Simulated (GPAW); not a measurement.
Set up this calculation in GPAW 26.7.0, as an ASE script.

```
Task                : single point
Functional          : PBE
Potentials or basis : GPAW PAW data sets (gpaw-data 1.2.1)
Cutoff              : 600 eV
Basis               : pw
k mesh              : 7 × 7 × 7
Occupations         : gaussian, width 0.02 eV
Spin                : no spin polarisation
Maxiter             : 150
```

The structure of KSe lies in KSe.xyz:

```xyz
2
Lattice="0.0000000000 3.3727130000 3.3727130000 3.3727130000 0.0000000000 3.3727130000 3.3727130000 3.3727130000 0.0000000000" Properties=species:S:1:pos:R:3 pbc="T T T"
Se     3.3727130000      3.3727130000      3.3727130000
K      0.0000000000      0.0000000000      0.0000000000
```

The cell comes from a database or a generator and needn't be the stable form of this composition.

The input as run:

run.py

```python
from ase.dft.bandgap import bandgap
from ase.io import read, write
from ase.units import GPa
from gpaw import GPAW, PW

atoms = read('KSe.xyz')

calc = GPAW(mode=PW(600),
            xc='PBE',
            kpts={'size': (7, 7, 7), 'gamma': True},
            occupations={'name': 'methfessel-paxton', 'order': 0, 'width': 0.02},
            nbands=16,
            convergence={'density': 1e-05, 'energy': 1e-05},
            maxiter=150,
            txt='gpaw.txt')
atoms.calc = calc
energy = atoms.get_potential_energy()
forces = atoms.get_forces()
stress = atoms.get_stress()
calc.write('gs.gpw')
write('result.traj', atoms)
print(f'Energy: {energy:.6f} eV')
print('Forces (eV/A):')
print(forces.round(4))
print('Stress (GPa):', (stress / GPa).round(3))
print('Fermi level:', round(calc.get_fermi_level(), 4), 'eV')
print(f'Gap: {bandgap(calc)[0]:.4f} eV, direct: {bandgap(calc, direct=True)[0]:.4f} eV')
```

Potentials or basis: GPAW PAW data sets (gpaw-data 1.2.1), pw.

The run is started by

```sh
$ OMP_NUM_THREADS=1 python run.py
```

It gave:

The pressure is -0.2 GPa and the band gap on the k mesh is none (metal or under the smearing width).

Run time: 16 s on 1 thread of Arm Neoverse V1, on a shared host, peak memory 0.17 GiB.
